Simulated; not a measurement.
Molecular dynamics on a 2×2×2 supercell (16 atoms) of HgTe (Fm-3m), relaxed with r2SCAN+rVV10. Forces come from PBEsol: a Langevin thermostat at fixed volume, 800 K, steps of 3 fs. Classical nuclei, no spin polarisation; a few dozen steps show the first response, not equilibrium.

```yaml
crystal:
  lattice:
    - [0.0, 6.0408028102, 6.0408028102]
    - [6.0408028102, 0.0, 6.0408028102]
    - [6.0408028102, 6.0408028102, 0.0]
  atoms:
    - { symbol: Hg, position: [0.0, 0.0, 0.0] }
    - { symbol: Te, position: [0.25, 0.25, 0.25] }
    - { symbol: Hg, position: [0.0, 0.0, 0.5] }
    - { symbol: Te, position: [0.25, 0.25, 0.75] }
    - { symbol: Hg, position: [0.0, 0.5, 0.0] }
    - { symbol: Te, position: [0.25, 0.75, 0.25] }
    - { symbol: Hg, position: [0.0, 0.5, 0.5] }
    - { symbol: Te, position: [0.25, 0.75, 0.75] }
    - { symbol: Hg, position: [0.5, 0.0, 0.0] }
    - { symbol: Te, position: [0.75, 0.25, 0.25] }
    - { symbol: Hg, position: [0.5, 0.0, 0.5] }
    - { symbol: Te, position: [0.75, 0.25, 0.75] }
    - { symbol: Hg, position: [0.5, 0.5, 0.0] }
    - { symbol: Te, position: [0.75, 0.75, 0.25] }
    - { symbol: Hg, position: [0.5, 0.5, 0.5] }
    - { symbol: Te, position: [0.75, 0.75, 0.75] }
kpoints:
  mp_grid: { grid: [2, 2, 2] }
hamiltonian:
  xc: pbesol
scf:
  occupations: { method: fermi_dirac, width: 0.069 }
md:
  ensemble: nvt_langevin
  temperature: 800
  timestep: 3.0
  n_steps: 40
  initial_velocities: maxwell_boltzmann
  seed: 2252
```

Command: `dft run input.yaml --threads 4 --pin off --max-ram 3686MiB --backend cpu --events-out ev --progress --plain --runs-dir out`. It ended after 7.6 min on 4 threads of Arm Neoverse N1 (shared host); peak host memory 2.1 GiB.

```tsv
step	t (fs)	T (K)	free energy F from step 0 (meV/atom)	kinetic energy (meV/atom)	largest force (eV/Å)
0	0	750	0.0	96.9	0.00
1	3	807	0.1	104.3	0.04
2	6	893	0.3	115.4	0.09
3	9	954	0.8	123.4	0.13
4	12	876	1.4	113.2	0.17
5	15	878	2.1	113.5	0.20
6	18	888	3.1	114.8	0.24
7	21	928	4.5	119.9	0.30
8	24	922	6.1	119.2	0.38
9	27	940	7.9	121.5	0.46
10	30	932	9.9	120.5	0.53
11	33	874	12.0	112.9	0.61
12	36	914	14.2	118.1	0.68
13	39	885	16.4	114.3	0.76
14	42	887	18.8	114.7	0.83
15	45	899	21.4	116.2	0.90
16	48	956	24.1	123.5	0.97
17	51	941	26.4	121.6	1.02
18	54	882	28.3	114.0	1.06
19	57	897	30.1	115.9	1.10
20	60	961	31.9	124.2	1.15
21	63	829	33.3	107.2	1.18
22	66	872	34.4	112.7	1.20
23	69	896	35.4	115.8	1.21
24	72	876	36.3	113.3	1.20
25	75	772	37.0	99.8	1.19
26	78	696	37.9	89.9	1.19
27	81	708	39.2	91.6	1.22
28	84	711	40.6	92.0	1.29
29	87	764	42.1	98.8	1.37
```

The temperature starts at 750 K, is lowest at step 26 (696 K, 78 fs) and ends at 764 K. By the last step the atoms have moved 0.26 Å in the root mean square, the drift of the whole cell taken out, 0.49 Å at most. The job's limit cut the run after 29 of 40 steps.

Positions (Å) and forces (eV/Å) at step 29:
```
Hg   0.042   0.021  -0.032    -0.402  -0.169  -0.003
Te   3.317   3.229   2.902     0.148  -0.323   1.127
Hg   2.906   2.843   0.140     0.246   1.207  -0.606
Te   6.079   6.071   3.149    -0.563   0.621  -0.117
Hg   2.913   0.109   3.180     0.451  -0.089  -0.499
Te   6.121   3.065   5.906    -0.626  -0.613  -0.093
Hg   6.150   2.964   3.026     0.270  -0.108   0.022
Te   8.887   5.755   5.907     0.637   0.091   0.383
Hg   0.478   2.858   2.949    -0.686   0.033   0.104
Te   3.000   6.239   6.087     0.137  -0.812   0.279
Hg   2.976   6.051   3.161     0.081   0.520  -0.302
Te   5.934   9.042   6.219     0.084   0.028  -0.500
Hg   2.854   3.170   6.068     0.162  -0.298  -0.451
Te   6.150   5.739   8.802    -0.169  -0.126   0.588
Hg   5.969   5.933   6.023    -0.016   0.443  -0.216
Te   8.966   9.086   8.867     0.247  -0.406   0.282
```
